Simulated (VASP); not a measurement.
# YSb (Fm-3m) in VASP: a series of runs

The runs below take YSb through single point, relaxation of cell and atoms, with PBE.

Program: VASP 6.6.1. These are calculated values, not measurements. Logs are shortened: lines on timing, memory, paths and dates and some standing lists are left out, and cuts for length are marked.

## (1) The crystal as given

It takes space group Fm-3m (No. 225, cubic). Conventional cell: a = 6.190 Å, b = 6.190 Å, c = 6.190 Å, α = 90.00°, β = 90.00°, γ = 90.00°. Around Sb (site symmetry m-3m) lie 6 Y at 3.10 Å. Y (site symmetry m-3m) is surrounded by 6 Sb at 3.10 Å.

## (2) Single point, PBE

The input, INCAR:

```
SYSTEM = YSb
PREC     = Accurate       ! precision mode
ENCUT    = 520            ! plane-wave cutoff, eV
EDIFF    = 1E-6           ! SCF threshold, eV
ISMEAR   = 0              ! smearing method
SIGMA    = 0.028999999999999998 ! smearing width, eV
LREAL    = .FALSE.        ! projectors in reciprocal space
LASPH    = .TRUE.         ! aspherical terms in the spheres
NELM     = 80             ! most SCF steps
ALGO     = Normal         ! electronic algorithm
ISIF     = 2              ! what is computed and relaxed
LWAVE    = .FALSE.        ! write WAVECAR
LCHARG   = .TRUE.         ! write CHGCAR
GGA      = PE             ! functional
LELF     = .TRUE.         ! ELF
LVHAR    = .TRUE.
```

The input, KPOINTS:

```
regular mesh
0
G
  8 8 8
  0 0 0
```

The input, POSCAR:

```
YSb
1.0
    0.0000000000      3.0950000000      3.0950000000
    3.0950000000      0.0000000000      3.0950000000
    3.0950000000      3.0950000000      0.0000000000
Sb Y
1 1
Direct
    0.0000000000      0.0000000000      0.0000000000
    0.5000000000      0.5000000000      0.5000000000
```

Potentials or basis: VASP PAW PBE potentials, release 64 (Sb, Y_sv).

Command:

```console
cat potpaw_PBE.64/Sb/POTCAR potpaw_PBE.64/Y_sv/POTCAR > POTCAR
mpirun -np 1 vasp_std > vasp.out
```

OUTCAR:

```text
SYSTEM = YSb
   PREC = Accurate
   ENCUT = 520
   EDIFF = 1E-6
   ISMEAR = 0
   LREAL = .FALSE.
   LASPH = .TRUE.
   NELM = 80
   ISIF = 2
   GGA = PE

 ion  position               nearest neighbor table
   1  0.000  0.000  0.000-   2 3.10   2 3.10   2 3.10   2 3.10   2 3.10   2 3.10
   2  0.500  0.500  0.500-   1 3.10   1 3.10   1 3.10   1 3.10   1 3.10   1 3.10

  LATTYP: Found a face centered cubic cell.
 ALAT       =     6.1900000000

  Lattice vectors:

 A1 = (   0.0000000000,   3.0950000000,   3.0950000000)
 A2 = (   3.0950000000,   0.0000000000,   3.0950000000)
 A3 = (   3.0950000000,   3.0950000000,   0.0000000000)

Analysis of symmetry for initial positions (statically):
=====================================================================
 Subroutine PRICEL returns:
 Original cell was already a primitive cell.

 Routine SETGRP: Setting up the symmetry group for a
 face centered cubic supercell.

 Subroutine GETGRP returns: Found 48 space group operations
 (whereof 48 operations were pure point group operations)
 out of a pool of 48 trial point group operations.

The static configuration has the point symmetry O_h .

Analysis of symmetry for dynamics (positions and initial velocities):
=====================================================================
 Subroutine PRICEL returns:
 Original cell was already a primitive cell.

 Routine SETGRP: Setting up the symmetry group for a
 face centered cubic supercell.

 Subroutine GETGRP returns: Found 48 space group operations
 (whereof 48 operations were pure point group operations)
 out of a pool of 48 trial point group operations.

The dynamic configuration has the point symmetry O_h .

 Subroutine INISYM returns: Found 48 space group operations
 (whereof 48 operations are pure point group operations),
 and found     1 'primitive' translations

----------------------------------------------------------------------------------------

                                     Primitive cell

  volume of cell :      59.2942

  direct lattice vectors                    reciprocal lattice vectors
     0.000000000  3.095000000  3.095000000    -0.161550889  0.161550889  0.161550889
     3.095000000  0.000000000  3.095000000     0.161550889 -0.161550889  0.161550889
     3.095000000  3.095000000  0.000000000     0.161550889  0.161550889 -0.161550889

  length of vectors
     4.376990976  4.376990976  4.376990976     0.279814347  0.279814347  0.279814347

  position of ions in fractional coordinates (direct lattice)
     0.000000000  0.000000000  0.000000000
     0.500000000  0.500000000  0.500000000

  ion indices of the primitive-cell ions
   primitive index   ion index
                 1           1
                 2           2

----------------------------------------------------------------------------------------

 KPOINTS: regular mesh

Automatic generation of k-mesh.
 Grid dimensions read from file:
 generate k-points for:    8    8    8

 Generating k-lattice:

  Cartesian coordinates                     Fractional coordinates (reciprocal lattice)
    -0.020193861  0.020193861  0.020193861     0.125000000  0.000000000  0.000000000
     0.020193861 -0.020193861  0.020193861     0.000000000  0.125000000  0.000000000
     0.020193861  0.020193861 -0.020193861     0.000000000  0.000000000  0.125000000

  Length of vectors
     0.034976793  0.034976793  0.034976793

  Shift w.r.t. Gamma in fractional coordinates (k-lattice)
     0.000000000  0.000000000  0.000000000

 Subroutine IBZKPT returns following result:
 ===========================================

 Found     29 irreducible k-points:

 Following reciprocal coordinates:
            Coordinates               Weight
  0.000000  0.000000  0.000000      1.000000
  0.125000  0.000000  0.000000      8.000000
  0.250000  0.000000  0.000000      8.000000
  0.375000  0.000000  0.000000      8.000000
  0.500000  0.000000  0.000000      4.000000
  0.125000  0.125000  0.000000      6.000000
[... 16 lines left out ...]
  0.500000  0.250000  0.125000     48.000000
 -0.375000  0.250000  0.125000     24.000000
 [... further k-points ...]
   k-points           NKPTS =     29   k-points in BZ     NKDIM =     29   number of bands    NBANDS=     12
   number of dos      NEDOS =    301   number of ions     NIONS =      2
   total plane-waves  NPLWV =  46656
   dimension x,y,z NGX =    36 NGY =   36 NGZ =   36
   dimension x,y,z NGXF=    72 NGYF=   72 NGZF=   72
   ions per type =               1   1
   NGX,Y,Z   is equivalent  to a cutoff of  13.67, 13.67, 13.67 a.u.
   NGXF,Y,Z  is equivalent  to a cutoff of  27.35, 27.35, 27.35 a.u.
 SYSTEM =  YSb
   PREC   = accura    normal or accurate (medium, high low for compatibility)
   ISTART =      0    job   : 0-new  1-cont  2-samecut
   ICHARG =      2    charge: 1-file 2-atom 10-const
   ISPIN  =      1    spin polarized calculation?
   LNONCOLLINEAR =      F non collinear calculations
[... 71 lines left out ...]
      9       6.2223      0.00000
     10       6.2223      0.00000
     11       6.2223      0.00000
     12       6.8097      0.00000

 k-point     2 :       0.1250    0.0000    0.0000
  band No.  band energies     occupation
      1     -37.7780      2.00000
      2     -17.7515      2.00000
      3     -17.7373      2.00000
      4     -17.7373      2.00000
      5      -4.5458      2.00000
      6       4.4885      2.00000
      7       4.9805      2.00000
      8       4.9805      2.00000
      9       6.4734      0.00000
     10       6.4734      0.00000
     11       6.6993      0.00000
     12       7.8708      0.00000

 k-point     3 :       0.2500    0.0000    0.0000
  band No.  band energies     occupation
      1     -37.7763      2.00000
      2     -17.7871      2.00000
      3     -17.7389      2.00000
      4     -17.7389      2.00000
      5      -4.1029      2.00000
      6       2.8148      2.00000
      7       4.0943      2.00000
      8       4.0943      2.00000
      9       6.9553      0.00000
     10       6.9637      0.00000
     11       6.9637      0.00000
     12       9.4521      0.00000

 k-point     4 :       0.3750    0.0000    0.0000
  band No.  band energies     occupation
      1     -37.7746      2.00000
      2     -17.8221      2.00000
      3     -17.7405      2.00000
      4     -17.7405      2.00000
      5      -3.5425      2.00000
      6       1.4904      2.00000
      7       3.5389      2.00000
      8       3.5389      2.00000
      9       7.4561      0.00000
     10       7.6258      0.00000
     11       7.6258      0.00000
     12       9.6986      0.00000

 k-point     5 :       0.5000    0.0000    0.0000
  band No.  band energies     occupation
      1     -37.7738      2.00000
      2     -17.8365      2.00000
      3     -17.7411      2.00000
      4     -17.7411      2.00000
      5      -3.2466      2.00000
      6       0.9404      2.00000
      7       3.3508      2.00000
      8       3.3508      2.00000
      9       8.0140      0.00000
     10       8.0140      0.00000
     11       8.2657      0.00000
     12       8.4910      0.00000
[... 228 lines left out ...]
      1     -37.7719      2.00000
      2     -17.8172      2.00000
      3     -17.7695      2.00000
      4     -17.7695      2.00000
      5      -3.5444      2.00000
      6       2.2379      2.00000
      7       4.3927      2.00000
      8       4.3927      2.00000
      9       4.6893      2.00000
     10       7.6298      0.00000
     11       8.0137      0.00000
     12       8.6748      0.00000

 k-point    22 :       0.3750    0.2500    0.1250
  band No.  band energies     occupation
      1     -37.7749      2.00000
      2     -17.7919      2.00000
      3     -17.7587      2.00000
      4     -17.7433      2.00000
      5      -3.8465      2.00000
      6       2.3281      2.00000
      7       3.8440      2.00000
      8       3.9091      2.00000
      9       6.3268      0.00000
     10       7.5785      0.00000
     11       8.1738      0.00000
     12       8.2969      0.00000

 k-point    23 :       0.5000    0.2500    0.1250
  band No.  band energies     occupation
      1     -37.7735      2.00000
      2     -17.8112      2.00000
      3     -17.7663      2.00000
      4     -17.7474      2.00000
      5      -3.4679      2.00000
      6       1.7642      2.00000
      7       3.2255      2.00000
      8       3.5734      2.00000
      9       6.8428      0.00000
     10       8.0231      0.00000
     11       8.1637      0.00000
     12       8.9323      0.00000

 k-point    24 :      -0.3750    0.2500    0.1250
  band No.  band energies     occupation
      1     -37.7729      2.00000
      2     -17.8198      2.00000
      3     -17.7673      2.00000
      4     -17.7505      2.00000
      5      -3.2891      2.00000
      6       1.5176      2.00000
      7       3.0091      2.00000
      8       3.4488      2.00000
      9       7.4612      0.00000
     10       7.5108      0.00000
     11       8.2853      0.00000
     12       9.5462      0.00000

 [... further k-points ...]

------------------------ aborting loop because EDIFF is reached ----------------------------------------

  FORCE on cell =-STRESS in cart. coord.  units (eV):
  Direction    XX          YY          ZZ          XY          YZ          ZX
  --------------------------------------------------------------------------------------
  -------------------------------------------------------------------------------------
  Total        0.1738301      0.1738301      0.1738301      0.0000000      0.0000000      0.0000000
  in kB        4.6970341      4.6970341      4.6970341      0.0000000      0.0000000      0.0000000
  external PRESSURE =       4.6970341 kB  Pullay stress =       0.0000000 kB

 VOLUME and BASIS-vectors are now :
 -----------------------------------------------------------------------------
  energy-cutoff  :      520.00
  volume of cell :       59.29
      direct lattice vectors                 reciprocal lattice vectors
     0.000000000  3.095000000  3.095000000    -0.161550889  0.161550889  0.161550889
     3.095000000  0.000000000  3.095000000     0.161550889 -0.161550889  0.161550889
     3.095000000  3.095000000  0.000000000     0.161550889  0.161550889 -0.161550889

 POSITION                                       TOTAL-FORCE (eV/Angst)
 -----------------------------------------------------------------------------------
      0.00000      0.00000      0.00000         0.000000     -0.000000      0.000000
      3.09500      3.09500      3.09500        -0.000000      0.000000     -0.000000
 -----------------------------------------------------------------------------------
    total drift:                                0.000000      0.000000      0.000000

  FREE ENERGIE OF THE ION-ELECTRON SYSTEM (eV)
  ---------------------------------------------------
  free  energy   TOTEN  =       -12.9151121496 eV

  energy  without entropy=      -12.9147286770  energy(sigma->0) =      -12.91492041
```

It took 43 s on 1 thread of AMD EPYC 7R43 (Zen 3), shared host; peak memory 0.19 GiB.

What came out:

```yaml
Free_energy: -12.9151 eV
Pressure: 0.5 GPa
Band_gap_on_the_k_mesh: none (metal or under the smearing width)
```

Levels at points of the mesh, in eV from the Fermi level:
| k point | band 5 | band 6 | band 7 | band 8 | band 9 | band 10 | band 11 | band 12 |
| --- | --- | --- | --- | --- | --- | --- | --- | --- |
| (0.00, 0.00, 0.00) | -9.81 | 0.76 | 0.76 | 0.76 | 1.12 | 1.12 | 1.12 | 1.70 |
| (0.50, 0.00, 0.00) | -8.35 | -4.16 | -1.75 | -1.75 | 2.91 | 2.91 | 3.16 | 3.39 |
| (0.50, 0.50, 0.00) | -8.65 | -2.87 | -0.71 | -0.71 | -0.42 | 2.52 | 2.91 | 3.57 |

The run has no spin-orbit coupling, so splittings on Sb are missing.

## (3) Relaxation of cell and atoms, PBE

The input, INCAR:

```
  PREC = Accurate
  ENCUT = 600
  EDIFF = 1E-6
  ISMEAR = -1
  SIGMA = 0.05
  LREAL = F
  LASPH = T
  NELM = 60
  ALGO = Normal
  ISIF = 3
  LWAVE = F
  LCHARG = F
  GGA = PE
  IBRION = 2
  NSW = 40
  EDIFFG = -0.01
```

The input, KPOINTS:

```
Automatic mesh
0
Gamma
  8 8 8
```

POSCAR is that of step 2.

Potentials or basis: VASP PAW PBE potentials, release 54 (Sb, Y_sv).

Command:

```console
cat potpaw_PBE.54/Sb/POTCAR potpaw_PBE.54/Y_sv/POTCAR > POTCAR
mpirun -np 1 vasp_std > vasp.out
```

Wall time 1.7 min (1 thread of AMD EPYC 7R43 (Zen 3), shared host); peak memory 0.2 GiB.

Results (log left out):

```
Free energy                            : -12.9174 eV
Relaxed volume                         : 29.87 Å³/atom
Relaxed cell                           : a = 4.388 Å, b = 4.388 Å, c = 4.388 Å, α = 60.00°, β = 60.00°, γ = 60.00°
Space group after relaxing (to 0.05 Å) : Fm-3m (No. 225)
Energy gained by relaxing              : 0.3 meV/atom
Ionic steps                            : 3
Pressure after relaxing                : 0.0 GPa
Band gap on the k mesh                 : none (metal or under the smearing width)
```

The path:
| step | energy change (eV) | largest force (eV/Å) | pressure (GPa) | volume (Å³) |
| --- | --- | --- | --- | --- |
| 1 | 0.0000 | 0.0000 | 0.47 | 59.29 |
| 2 | -0.0004 | 0.0000 | -0.28 | 60.04 |
| 3 | -0.0007 | 0.0000 | 0.00 | 59.75 |

Final structure:
```xyz
2
Lattice="0.0000 3.1029 3.1029 3.1029 0.0000 3.1029 3.1029 3.1029 0.0000" Properties=species:S:1:pos:R:3 pbc="T T T"
Sb    0.0000    0.0000    0.0000
Y     3.1029    3.1029    3.1029
```

Levels at points of the mesh, in eV from the Fermi level:
| k point | band 4 | band 5 | band 6 | band 7 | band 8 | band 9 | band 10 | band 11 | band 12 |
| --- | --- | --- | --- | --- | --- | --- | --- | --- | --- |
| (0.00, 0.00, 0.00) | -22.88 | -9.80 | 0.74 | 0.74 | 0.74 | 1.11 | 1.11 | 1.11 | 1.68 |
| (0.50, 0.00, 0.00) | -22.88 | -8.36 | -4.15 | -1.75 | -1.75 | 2.88 | 2.88 | 3.12 | 3.36 |
| (0.50, 0.50, 0.00) | -22.91 | -8.65 | -2.87 | -0.73 | -0.73 | -0.41 | 2.49 | 2.86 | 3.53 |

The run has no spin-orbit coupling, so splittings on Sb are missing. Zero-point motion and thermal expansion aren't in these numbers.

## (4) Relaxation of cell and atoms, PBE

The input, INCAR:

```
SYSTEM = YSb
PREC     = Accurate       ! precision mode
ENCUT    = 580            ! plane-wave cutoff, eV
EDIFF    = 1E-6           ! SCF threshold, eV
ISMEAR   = -1             ! smearing method
SIGMA    = 0.05           ! smearing width, eV
LREAL    = .False.        ! projectors in reciprocal space
LASPH    = .True.         ! aspherical terms in the spheres
NELM     = 100            ! most SCF steps
ALGO     = Normal         ! electronic algorithm
ISIF     = 3              ! what is computed and relaxed
LWAVE    = .False.        ! write WAVECAR
LCHARG   = .False.        ! write CHGCAR
GGA      = PE             ! functional
IBRION   = 2              ! ionic algorithm
NSW      = 60             ! ionic steps
EDIFFG   = -0.01          ! ionic threshold
```

The input, KPOINTS:

```
Automatic mesh
0
Gamma
  8 8 8
  0 0 0
```

POSCAR is that of step 3.

Command:

```console
cat potpaw_PBE.54/Sb/POTCAR potpaw_PBE.54/Y_sv/POTCAR > POTCAR
mpirun -np 1 vasp_std > vasp.out
```

It took 99 s on 1 thread of AMD EPYC 7R43 (Zen 3), shared host; peak memory 0.19 GiB.

It converged, with:

```
Free energy                            : -12.9174 eV
Relaxed volume                         : 29.87 Å³/atom
Relaxed cell                           : a = 4.388 Å, b = 4.388 Å, c = 4.388 Å, α = 60.00°, β = 60.00°, γ = 60.00°
Space group after relaxing (to 0.05 Å) : Fm-3m (No. 225)
Energy gained by relaxing              : 0.3 meV/atom
Ionic steps                            : 3
Pressure after relaxing                : 0.0 GPa
Band gap on the k mesh                 : none (metal or under the smearing width)
```

The path:
```
step  energy change (eV)  largest force (eV/Å)  pressure (GPa)  volume (Å³)
   1              0.0000                0.0000            0.47        59.29
   2             -0.0004                0.0000           -0.28        60.04
   3             -0.0007                0.0000            0.00        59.75
```

Final structure:
```
Sb Y
1.0
     0.00000    3.10287    3.10287
     3.10287    0.00000    3.10287
     3.10287    3.10287    0.00000
Sb Y
1 1
Direct
  0.00000 0.00000 0.00000
  0.50000 0.50000 0.50000
```

Levels at points of the mesh, in eV from the Fermi level:
| k point | band 4 | band 5 | band 6 | band 7 | band 8 | band 9 | band 10 | band 11 | band 12 |
| --- | --- | --- | --- | --- | --- | --- | --- | --- | --- |
| (0.00, 0.00, 0.00) | -22.88 | -9.80 | 0.74 | 0.74 | 0.74 | 1.11 | 1.11 | 1.11 | 1.68 |
| (0.50, 0.00, 0.00) | -22.88 | -8.36 | -4.15 | -1.75 | -1.75 | 2.88 | 2.88 | 3.12 | 3.36 |
| (0.50, 0.50, 0.00) | -22.91 | -8.65 | -2.87 | -0.73 | -0.73 | -0.41 | 2.49 | 2.86 | 3.53 |

## (5) Single point, PBE

The input, INCAR:

```
SYSTEM = YSb
PREC = Accurate
ENCUT = 520
EDIFF = 1E-7
ISMEAR = 0
SIGMA = 0.015
LREAL = .False.
LASPH = .True.
NELM = 60
ALGO = Normal
ISIF = 2
LWAVE = .False.
LCHARG = .False.
GGA = PE
NBANDS = 15
```

KPOINTS is that of step 4.

POSCAR is that of step 4.

Potentials or basis: VASP PAW PBE potentials, release 64 (Sb, Y_sv).

Command:

```console
cat potpaw_PBE.64/Sb/POTCAR potpaw_PBE.64/Y_sv/POTCAR > POTCAR
mpirun -np 1 vasp_std > vasp.out
```

Wall time 20 s (1 thread of Intel Xeon 6975P-C (Granite Rapids), shared host); peak memory 0.23 GiB.

Results (log left out):

| Item | Value |
| --- | --- |
| Free energy | -12.9149 eV |
| Pressure | 0.5 GPa |
| Band gap on the k mesh | none (metal or under the smearing width) |

Levels at points of the mesh, in eV from the Fermi level:
| k point | band 6 | band 7 | band 8 | band 9 | band 10 | band 11 |
| --- | --- | --- | --- | --- | --- | --- |
| (0.00, 0.00, 0.00) | 0.76 | 0.76 | 0.76 | 1.12 | 1.12 | 1.12 |
| (0.50, 0.00, 0.00) | -4.16 | -1.75 | -1.75 | 2.91 | 2.91 | 3.16 |
| (0.50, 0.50, 0.00) | -2.87 | -0.71 | -0.71 | -0.42 | 2.52 | 2.91 |

Spin-orbit coupling is left out, which matters for the levels of Sb.

## (6) The runs side by side

```tsv
task	potentials or basis	cell	cutoff (eV)	smearing	gap on the mesh (eV)	pressure (GPa)	relaxed volume (Å³/atom)
single point	VASP PAW PBE potentials, release 64 (Sb, Y_sv)	as given	520	gaussian 0.029 eV	none	0.5	-
relaxation of cell and atoms	VASP PAW PBE potentials, release 54 (Sb, Y_sv)	relaxed	600	fermi-dirac 0.05 eV	none	0.0	29.87
relaxation of cell and atoms	VASP PAW PBE potentials, release 54 (Sb, Y_sv)	relaxed	580	fermi-dirac 0.05 eV	none	0.0	29.87
single point	VASP PAW PBE potentials, release 64 (Sb, Y_sv)	as given	520	gaussian 0.015 eV	none	0.5	-
```

Alike in all rows: level PBE; no spin polarisation; k mesh 8 × 8 × 8.

Total energies depend on the potentials used, so only differences within one code and one set of settings carry meaning.
